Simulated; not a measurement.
# Sr2SnO4: the cost of one run

Method: DFT PBE, scalar-relativistic, plane waves, PAW.

The COD entry's cell or inner coordinates are ideal or old and differ from later refinements, so a difference from it is no clean test against experiment.

1 further run of the same task is left out (set aside as unsound or not needed).

## (1) The structure to begin with

Symmetry: I4/mmm, No. 139, tetragonal system. The conventional cell has a = 4.114 Å, b = 4.114 Å, c = 12.666 Å, α = 90.00°, β = 90.00°, γ = 90.00°. Sn (site symmetry 4/mmm) is surrounded by 6 O at 2.06 to 2.08 Å. O (site symmetry 4mm) has 1 Sn at 2.08 Å and 1 Sr at 2.40 Å as nearest neighbours. O (site symmetry mmm) has 2 Sn at 2.06 Å as nearest neighbours.

Coordinates:

```
Sr Sn O
1.0
    -2.05708    2.05708    6.33286
     2.05708   -2.05708    6.33286
     2.05708    2.05708   -6.33286
Sr Sn O
2 1 4
Direct
  0.35381 0.35381 0.00000
  0.64619 0.64619 0.00000
  0.00000 0.00000 0.00000
  0.16423 0.16423 0.00000
  0.83577 0.83577 0.00000
  0.00000 0.50000 0.50000
  0.50000 0.00000 0.50000
```

This cell was relaxed beforehand with the same method: volume 15.31 Å³/atom, gap on the mesh 2.61 eV.

## (2) Strained cells: the elastic tensor

Input file input.yaml:

```yaml
crystal:
  lattice:
    - [-2.0570775265, 2.0570775265, 6.3328566106]
    - [2.0570775265, -2.0570775265, 6.3328566106]
    - [2.0570775265, 2.0570775265, -6.3328566106]
  atoms:
    - { symbol: Sr, position: [0.3538117431, 0.3538117431, 0.0] }
    - { symbol: Sr, position: [0.6461882569, 0.6461882569, 0.0] }
    - { symbol: Sn, position: [0.0, 0.0, 0.0] }
    - { symbol: O, position: [0.1642252188, 0.1642252188, 0.0] }
    - { symbol: O, position: [0.8357747812, 0.8357747812, 0.0] }
    - { symbol: O, position: [0.0, 0.5, 0.5] }
    - { symbol: O, position: [0.5, 0.0, 0.5] }
basis:
  ecutwfc: 420
kpoints:
  mp_grid: { grid: [4, 4, 4] }
hamiltonian:
  xc: pbe
scf:
  occupations: { method: fixed }
output:
  forces: true
  stress: true
  eigenvalues: true
elastic:
  mode: relaxed_ion
  stencil: two_point
```

On the command line:

```bash
dft run input.yaml --threads 1 --pin off --max-ram 2560MiB --backend cpu --events-out ev --progress --plain --runs-dir out
```

What time and memory should one allow on 1 thread of Arm Neoverse V1, shared host?

About 3.3 min, with a peak of 0.47 GiB.
